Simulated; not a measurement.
## Computed properties of Zn₃In₂O₆ (R3m)

All numbers come from a PAW code. Non-magnetic throughout; all numbers are computed.

An 11-atom cell of Zn₃In₂O₆ (R3m) from a materials database, relaxed with r2SCAN. Space group R3m (No. 160), trigonal; conventional cell a = 3.409 Å, c = 41.713 Å, 12.72 Å³ an atom. Around Zn lie 4 O at 1.94–2.05 Å; around Zn lie 4 O at 1.96–2.03 Å; around Zn lie 4 O at 1.97–2.04 Å; around In lie 6 O at 2.21–2.23 Å; around In lie 5 O at 1.97–2.20 Å; around O lie 3 Zn at 2.05 Å and 1 In at 2.17 Å; around O lie 4 Zn at 1.97–2.03 Å; around O lie 3 In at 1.97 Å (further sites aren't listed).

```xyz
11
Lattice="1.7045 0.9841 13.9043 -1.7045 0.9841 13.9043 0.0000 -1.9682 13.9043" Properties=species:S:1:pos:R:3 pbc="T T T"
Zn    0.0000    0.0000   30.7707
Zn    0.0000    0.0000   10.9122
Zn    0.0000    0.0000   36.2440
In    0.0000    0.0000   41.6947
In    0.0000    0.0000    5.7087
O     0.0000    0.0000    3.5365
O     0.0000    0.0000   38.2126
O     0.0000    0.0000   33.5755
O     0.0000    0.0000    7.9108
O     0.0000    0.0000   28.8336
O     0.0000    0.0000   12.8767
```

Relaxed lattice by functional, symmetry kept:

| functional | k mesh | a (Å) | c (Å) | volume (Å³/atom) |
| --- | --- | --- | --- | --- |
| PBE | 8×8×8 | 3.452 | 42.381 | 13.25 |
| r2SCAN | 8×8×8 | 3.409 | 41.713 | 12.72 |
| PBEsol | 8×8×8 | 3.409 | 41.645 | 12.70 |

Band edges at fixed r2SCAN geometry:
```
  level  k mesh  gap (eV)    kind  edges  least direct gap (eV)
    PBE   8×8×8      0.70  direct      Γ                   0.70
PBE+SOC   8×8×8      0.68  direct      Γ                   0.68
 r2SCAN   8×8×8      1.08  direct      Γ                   1.08
  HSE06   6×6×6      2.23  direct      Γ                   2.23
   PBE0   6×6×6      2.91  direct      Γ                   2.91
```
PBE, PBE+SOC: smearing of 0.02 eV; the others have fixed occupations.
Wave cutoffs: 420 eV, 500 eV (r2SCAN).

With HSE06 the gap is 2.23 eV and direct, at Γ. Spin-orbit coupling changes the PBE gap by -0.017 eV, to 0.68 eV.

r2SCAN covers 25 % of the step from PBE to HSE06. Spin-orbit coupling moves PBE's least or direct gap by up to 0.017 eV, so it can be left out where a tenth of an eV counts. All these functionals give a gap of the same kind, direct.

On the PBEsol cell (a = 3.409 Å, c = 41.645 Å), with PBEsol: The zone-centre optical frequencies run from 52 to 700 cm⁻¹, none imaginary (the rest of the zone wasn't tested). With the long-range field the highest mode reaches 722 cm⁻¹. By the program's warning the force constants, and with them frequencies and ε⁰, aren't converged on this mesh. ε∞: 5.41 along x and y, 5.33 along z. With the ions relaxed, ε⁰ is 12.2 along x and y, 22.5 along z. Born charges, averaged over directions: Zn +2.17 to +2.23, In +2.99 to +3.20, O -2.18 to -2.11 e. The program notes that the ground state's band table doesn't vouch for all the bands that the response reads.

Only the levels marked +SOC include spin-orbit coupling.

Time and hardware: 9 timed runs behind this took 14 s to 5 min of wall time each (median 29 s), on one NVIDIA H100 GPU, with 2 threads of AMD EPYC 7R13 (Zen 3). Among them: PBE band structure, 15 s; PBEsol relaxation, 24 s; r2SCAN relaxation, 29 s; r2SCAN single point, 30 s; PBE0 single point, 4.3 min; HSE06 single point, 5 min. This isn't a like-for-like benchmark. The hosts were shared, and the program was a development build.
